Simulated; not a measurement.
An input (plane waves, PAW) for BaFeO₃ that has something wrong with it:

```yaml
crystal:
  lattice:
    - [4.0007077922, 0.0, 0.0]
    - [0.0, 4.0007077922, 0.0]
    - [0.0, 0.0, 4.0007077922]
  atoms:
    - { symbol: Ba, position: [0.0, 0.0, 0.0] }
    - { symbol: Fe, position: [0.5, 0.5, 0.5], spin: 4.0 }
    - { symbol: O, position: [0.5, 0.5, 0.0] }
    - { symbol: O, position: [0.0, 0.5, 0.5] }
    - { symbol: O, position: [0.5, 0.0, 0.5] }
basis:
  ecutwfc: 420
  ecutrho_ratio: 4
kpoints:
  mp_grid: { grid: [6, 6, 6] }
hamiltonian:
  xc: pbe
  hubbard: { sites: [{ species: Fe, l: d, u_eff: 4.0 }] }
scf:
  occupations: { method: gaussian, width: 0.05 }
  mixing: { algorithm: anderson, beta: 1.0, ndim: 1, preconditioner: none }
  max_iter: 60
output:
  forces: true
  stress: true
magnetization:
  spin_polarized: true
```

Launched as:
```sh
dft run input.yaml --threads 4 --pin off --max-ram 7168MiB --backend cpu --events-out ev --progress --plain --runs-dir out
```

Question: What is wrong with it?

Answer: Mixing far too strong. Against the sound input: scf.mixing: {"algorithm": "anderson", "beta": 1.0, "ndim": 1, "preconditioner": "none"} (the cap on iterations is only a precaution).

What the program printed:

SCF trace (energy estimate counted from the last row):
```tsv
iteration	ΔE (eV)	density residual (eV)	M (μB)
1	11240.855	3.07e0	4.000
2	11239.271	5.71e0	4.156
3	11234.662	2.26e1	4.000
4	11170.056	3.71e2	0.347
5	10031.784	5.71e3	0.401
6	2253.627	1.69e4	0.683
7	-1183.377	1.87e4	0.433
8	1.376	1.87e4	0.128
9	-1203.500	1.87e4	0.289
10	0.885	1.87e4	0.116
11	-1203.445	1.87e4	0.193
…	…	…	…
57	-1199.951	1.87e4	6.000
58	-1.046	1.87e4	1.211
59	-1210.204	1.87e4	-6.000
60	0.000	1.87e4	-0.067
```

```
Error: did not converge after 60 iterations: dr2 = 1.87e4 (threshold 1.00e-7), under the density mixer `anderson`; the orbitals of its last iteration put 1.51e1 electrons in one spin orbital (not within the limit of 2 on a converged state, `one_centre_occupation`), on the Fe atom at site 1 (counted from 0), in its partial waves of l = 1; raise `scf.max_iter`, which need not help a stalled SCF, or adjust the mixing (`scf.mixing`) or, under a smearing, its width (`scf.occupations.width`, in either direction: another width is another result); this SCF holds its density and magnetisation to the symmetry operations that it keeps, and cannot end on a state that breaks one of them: if the state sought breaks one, re-run with `crystal.symmetry.detect: false`, without `crystal.symmetry.time_reversal: true`, on a non-collinear deck whose state breaks time reversal, with `crystal.symmetry.time_reversal: …
```

The run ended without convergence. It ran for 19 s on 4 threads of AMD EPYC 9R45 96-Core Processor (Zen 5), on a shared host, peak memory 0.45 GiB. The run before the change (PBE+U (U_eff = 4 eV on Fe 3d), 420 eV, 6×6×6 mesh) gave:

| run | P (GPa) | gap on the mesh (eV) | cell moment (μB) | largest force component (eV/Å) |
| --- | --- | --- | --- | --- |
| sound | 0.0 | metal | 4.08 | 0.000 |

The two runs also differ in their start: the sound one had the moments 0.00, 3.91, 0.00, 0.00, 0.00 μB typed, and went on from the state of an earlier run.

The chain of runs began from a cell as deposited in COD, expanded in volume. Of that entry: the entry's cell lengths or inner coordinates differ somewhat from later room-temperature determinations.

Of that run: With a Hubbard U or exact exchange the result depends on the state in which the open shell ends, and a lower one can't be excluded. Only parallel moments were tried, so the real magnetic order may be another.
